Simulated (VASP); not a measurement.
# MoSe2 (P6_3/mmc) in VASP: single point with LDA

Aim: the single point of MoSe2 with LDA.

Program: VASP 6.6.1. These are calculated values, not measurements. Logs are shortened: lines on timing, memory, paths and dates and some standing lists are left out, and cuts for length are marked.

## (1) The cell of the first run

Symmetry: P6_3/mmc, No. 194, hexagonal system. Conventional cell: a = 3.248 Å, b = 3.248 Å, c = 12.744 Å, α = 90.00°, β = 90.00°, γ = 120.00°. Mo (site symmetry -6m2) has 6 Se at 2.50 Å and 6 Mo at 3.25 Å within 3.3 Å. Within 3.4 Å of Se (site symmetry 3m) lie 3 Mo at 2.50 Å and 7 Se at 3.25 to 3.32 Å.

## (2) Single point, LDA

INCAR

```
ALGO = Normal
EDIFF = 1E-6
ENCUT = 500
GGA_COMPAT = False
ISIF = 2
ISMEAR = 0
LASPH = True
LCHARG = False
LREAL = False
LUSENCCL = False
LWAVE = False
NBANDS = 35
NELM = 120
PREC = Accurate
SIGMA = 0.01
```

KPOINTS

```
k-points
0
Gamma
  6 6 2
```

POSCAR

```
MoSe2
1.0
    3.2479779384      0.0000000000      0.0000000000
   -1.6239889692      2.8128314056      0.0000000000
    0.0000000000      0.0000000000     12.7436066689
Mo Se
2 4
Direct
    0.3333333333      0.6666666667      0.2500000000
    0.6666666667      0.3333333333      0.7500000000
    0.3333333333      0.6666666667      0.6199104600
    0.6666666667      0.3333333333      0.1199104600
    0.3333333333      0.6666666667      0.8800895400
    0.6666666667      0.3333333333      0.3800895400
```

Potentials or basis: VASP PAW LDA potentials, release 64 (Mo_sv, Se).

The run is started by

```console
cat potpaw_LDA.64/Mo_sv/POTCAR potpaw_LDA.64/Se/POTCAR > POTCAR
mpirun -np 1 vasp_std > vasp.out
```

OUTCAR:

```text
EDIFF = 1E-6
   ENCUT = 500
   ISIF = 2
   ISMEAR = 0
   LASPH = True
   LREAL = False
   NELM = 120
   PREC = Accurate

 ion  position               nearest neighbor table
   1  0.333  0.667  0.250-   4 2.50   6 2.50   4 2.50   6 2.50   4 2.50   6 2.50
   2  0.667  0.333  0.750-   3 2.50   5 2.50   3 2.50   5 2.50   3 2.50   5 2.50
   3  0.333  0.667  0.620-   2 2.50   2 2.50   2 2.50
   4  0.667  0.333  0.120-   1 2.50   1 2.50   1 2.50
   5  0.333  0.667  0.880-   2 2.50   2 2.50   2 2.50
   6  0.667  0.333  0.380-   1 2.50   1 2.50   1 2.50

  LATTYP: Found a hexagonal cell.
 ALAT       =     3.2479779384
 C/A-ratio  =     3.9235508709

  Lattice vectors:

 A1 = (   3.2479779384,   0.0000000000,   0.0000000000)
 A2 = (  -1.6239889692,   2.8128314056,   0.0000000000)
 A3 = (   0.0000000000,   0.0000000000,  12.7436066689)

Analysis of symmetry for initial positions (statically):
=====================================================================
 Subroutine PRICEL returns:
 Original cell was already a primitive cell.

 Routine SETGRP: Setting up the symmetry group for a
 hexagonal supercell.

 Subroutine GETGRP returns: Found 24 space group operations
 (whereof 12 operations were pure point group operations)
 out of a pool of 24 trial point group operations.

The static configuration has the point symmetry D_3d.
 The point group associated with its full space group is D_6h.

Analysis of symmetry for dynamics (positions and initial velocities):
=====================================================================
 Subroutine PRICEL returns:
 Original cell was already a primitive cell.

 Routine SETGRP: Setting up the symmetry group for a
 hexagonal supercell.

 Subroutine GETGRP returns: Found 24 space group operations
 (whereof 12 operations were pure point group operations)
 out of a pool of 24 trial point group operations.

The dynamic configuration has the point symmetry D_3d.
 The point group associated with its full space group is D_6h.

 Subroutine INISYM returns: Found 24 space group operations
 (whereof 12 operations are pure point group operations),
 and found     1 'primitive' translations

----------------------------------------------------------------------------------------

                                     Primitive cell

  volume of cell :     116.4258
[... 86 lines left out ...]
   EDIFF  = 0.1E-05   stopping-criterion for ELM
   LREAL  =      F    real-space projection
   EDIFFG = 0.1E-04   stopping-criterion for IOM
   NSW    =      0    number of steps for IOM
   IBRION =     -1    ionic relax: 0-MD 1-quasi-New 2-CG
   NFREE  =      0    steps in history (QN), initial steepest desc. (CG)
   ISIF   =      2    stress and relaxation
   ISYM   =      2    0-nonsym 1-usesym 2-fastsym
   POTIM  = 0.5000    time-step for ionic-motion
   TEBEG  =    0.0;   TEEND  =   0.0 temperature during run
   PSTRESS=    0.0 pullay stress
   NELECT =      52.0000    total number of electrons
   NUPDOWN=      -1.0000    fix difference up-down
   EMIN   =  10.00;   EMAX   =-10.00  energy-range for DOS
   EFERMI =   0.00;   METHOD = LEGACY
   ISMEAR =     0;   SIGMA  =   0.01  broadening in eV -4-tet -1-fermi 0-gaus
   EFERMI_NEDOS =   21; number of points for ismear=-14 and -15
   IALGO  =     38    algorithm
   IMIX   =      4    mixing-type and parameters
     AMIX     =   0.40;   BMIX     =  1.00
     AMIX_MAG =   1.60;   BMIX_MAG =  1.00
  volume/ion in A,a.u.               =      19.40       130.95
  Fermi-wavevector in a.u.,A,eV,Ry     =   1.251391  2.364785 21.306431  1.565979
  Thomas-Fermi vector in A             =   2.385340
   LORBIT       =      0    0 simple, 1 ext, 2 COOP (PROOUT), +10 PAW based schemes
   GGA     = CA    functional components
   LHFCALC =     F    Hartree Fock is set to
   AEXX    =    0.0000 exact exchange contribution
   IVDW    =     0    specifies the selected vdW correction
   LEPSILON=     F    determine dielectric tensor
   LRPA    =     F    only Hartree local field effects (RPA)
 non-spin polarized calculation
 Gauss-broadening in eV      SIGMA  =   0.01
  energy-cutoff  :      500.00
  volume of cell :      116.43
 maximum number of plane-waves:      2988
 NGX is ok and might be reduce to    24
   NGX = 11   NGY = 11   NGZ = 47

 number of electron      51.9999991 magnetization

 Free energy of the ion-electron system (eV)
  ---------------------------------------------------
  ext. energy  EPLUGINS =         0.00000000
  ---------------------------------------------------
  free energy    TOTEN  =       -45.26896505 eV

  energy without entropy =      -45.26896505  energy(sigma->0) =      -45.26896505

 E-fermi :   7.0741     XC(G=0): -11.1455

 val. band max:        6.9168892345   @ k =   0.0000   0.0000   0.0000
 cond. band min:       7.6698949260   @ k =   0.1667   0.1667   0.0000
 fundamental gap:      0.7530056915
 Fermi energy:         7.0740772970

 k-point     1 :       0.0000    0.0000    0.0000
  band No.  band energies     occupation
      1     -53.9094      2.00000
      2     -53.9094      2.00000
      3     -28.3067      2.00000
      4     -28.3066      2.00000
      5     -28.0617      2.00000
      6     -28.0617      2.00000
[... 521 lines left out ...]
     34      10.9585      0.00000
     35      13.2613      0.00000

------------------------ aborting loop because EDIFF is reached ----------------------------------------

  FORCE on cell =-STRESS in cart. coord.  units (eV):
  Direction    XX          YY          ZZ          XY          YZ          ZX
  --------------------------------------------------------------------------------------
  -------------------------------------------------------------------------------------
  Total        0.3774982      0.3774982      0.4476482     -0.0000000     -0.0000000     -0.0000000
  in kB        5.1948891      5.1948891      6.1602497     -0.0000000     -0.0000000     -0.0000000
  external PRESSURE =       5.5166759 kB  Pullay stress =       0.0000000 kB

 VOLUME and BASIS-vectors are now :
 -----------------------------------------------------------------------------
  energy-cutoff  :      500.00
  volume of cell :      116.43
      direct lattice vectors                 reciprocal lattice vectors
     3.247977938  0.000000000  0.000000000     0.307883865  0.177756832 -0.000000000
    -1.623988969  2.812831406  0.000000000     0.000000000  0.355513664  0.000000000
     0.000000000  0.000000000 12.743606669     0.000000000 -0.000000000  0.078470721

 POSITION                                       TOTAL-FORCE (eV/Angst)
 -----------------------------------------------------------------------------------
     -0.00000      1.87522      3.18590         0.000000     -0.000000      0.000000
      1.62399      0.93761      9.55771        -0.000000      0.000000      0.000000
     -0.00000      1.87522      7.89990         0.000000     -0.000000     -0.074081
      1.62399      0.93761      1.52809        -0.000000      0.000000     -0.074081
     -0.00000      1.87522     11.21551         0.000000     -0.000000      0.074081
      1.62399      0.93761      4.84371        -0.000000      0.000000      0.074081
 -----------------------------------------------------------------------------------
    total drift:                                0.000000     -0.000000      0.000000

  FREE ENERGIE OF THE ION-ELECTRON SYSTEM (eV)
  ---------------------------------------------------
  free  energy   TOTEN  =       -45.2689650512 eV

  energy  without entropy=      -45.2689650512  energy(sigma->0) =      -45.26896505
```

OSZICAR:

```text
N       E                     dE             d eps       ncg     rms          rms(c)
DAV:   1     0.442450219496E+03    0.44245E+03   -0.27899E+04  1092   0.135E+03
DAV:   2    -0.233736169781E+02   -0.46582E+03   -0.45017E+03  1156   0.361E+02
DAV:   3    -0.468761802431E+02   -0.23503E+02   -0.23034E+02  1162   0.728E+01
DAV:   4    -0.472716679753E+02   -0.39549E+00   -0.39431E+00  1122   0.926E+00
DAV:   5    -0.472755153853E+02   -0.38474E-02   -0.38465E-02  1130   0.925E-01    0.276E+01
DAV:   6    -0.459297903393E+02    0.13457E+01   -0.75779E+00  1075   0.187E+01    0.726E+00
DAV:   7    -0.456070181153E+02    0.32277E+00   -0.49184E+00  1068   0.131E+01    0.728E+00
DAV:   8    -0.452722955041E+02    0.33472E+00   -0.67959E-01  1080   0.574E+00    0.170E+00
DAV:   9    -0.452729102500E+02   -0.61475E-03   -0.85006E-02  1086   0.134E+00    0.853E-01
DAV:  10    -0.452689209070E+02    0.39893E-02   -0.15466E-02  1060   0.839E-01    0.106E-01
DAV:  11    -0.452689914995E+02   -0.70593E-04   -0.94490E-04  1105   0.150E-01    0.501E-02
DAV:  12    -0.452689672494E+02    0.24250E-04   -0.70823E-05  1084   0.480E-02    0.295E-02
DAV:  13    -0.452689657603E+02    0.14891E-05   -0.40812E-05  1098   0.335E-02    0.168E-02
DAV:  14    -0.452689650512E+02    0.70918E-06   -0.40867E-06   891   0.126E-02
   1 F= -.45268965E+02 E0= -.45268965E+02  d E =-.387467-111
```

Run time: 50 s. Hardware: 1 × NVIDIA H100 80GB with 1 thread of AMD EPYC 7R13 (Zen 3), shared host; peak memory 1.2 GiB.

What came out:

| Property | Result |
| --- | --- |
| Free energy | -45.2690 eV |
| Pressure | 0.6 GPa |
| Largest force | 0.074 eV/Å |
| Band gap on the k mesh | 0.75 eV (least direct gap 1.52 eV) |

Forces on the atoms (eV/Å):
```
Mo   0.000  0.000  0.000
Mo   0.000  0.000  0.000
Se   0.000  0.000 -0.074
Se   0.000  0.000 -0.074
Se   0.000  0.000  0.074
Se   0.000  0.000  0.074
```

Stress tensor (GPa, compression positive):
```
0.52 0.00 0.00
0.00 0.52 0.00
0.00 0.00 0.62
```

Caveat: semilocal functionals underestimate gaps, and a narrow one can read as zero. A k mesh can miss the band edges.
